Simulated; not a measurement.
# LDA, PBE, PBEsol and r²SCAN on HgPd

```xyz
2
Lattice="3.0300 0.0000 0.0000 0.0000 3.0300 0.0000 0.0000 0.0000 3.6920" Properties=species:S:1:pos:R:3 pbc="T T T"
Hg    0.0000    0.0000    0.0000
Pd    1.5150    1.5150    1.8460
```

Atoms are numbered in the order listed.

The conventional cell has a = 3.030 Å, b = 3.030 Å, c = 3.692 Å, α = 90.00°, β = 90.00°, γ = 90.00°. Around Hg (atom 1) lie 8 Pd at 2.83 Å and 4 Hg at 3.03 Å. Around Pd (atom 2) lie 8 Hg at 2.83 Å and 4 Pd at 3.03 Å.

The geometry is COD entry 1537801, unchecked; take it as a test cell.

Spin polarisation is left out, and whether a magnetic state lies lower isn't shown here.

Spin–orbit coupling is left out, though it moves levels of the heavy atoms by tenths of an eV or more.

One fixed cell is solved with several functionals by PAW (frozen-core files), scalar-relativistically. A positive pressure means that the functional wants a larger cell.

The PAW files were made with PBE; their cores are remade for each functional.

The runs use a Γ-centred 11×11×9 k mesh, Fermi–Dirac smearing of 0.05 eV, cutoff 420 eV, no spin polarisation.

Cutoffs: PBE 420 eV, LDA 420 eV, PBEsol 420 eV, r²SCAN 500 eV.

(1) One of the runs gave P (GPa) = 8.29, lowest level at Γ above −25 eV, from the valence-band top or, without a gap, the Fermi level (eV) = -9.74. Which setting was it?
A. PBE
B. r²SCAN
C. LDA
D. PBEsol

Answers

(1) A. The full set:
```csv
setting,P (GPa),"lowest level at Γ above −25 eV, from the valence-band top or, without a gap, the Fermi level (eV)"
PBE,8.29,-9.74
LDA,-4.61,-9.79
PBEsol,0.05,-9.78
r²SCAN,4.46,-10.03
```

Run times: 4 timed runs behind this (inputs of 2 atoms) took 2.9 to 16 s of wall time each, on one thread of AMD EPYC 9R45 (Zen 5), where recorded. Launch command: `dft run input.yaml --threads 1 --pin off --max-ram 2048MiB --backend cpu --events-out ev --progress --plain --runs-dir out`. Some hosts were shared, and the program was a development build.
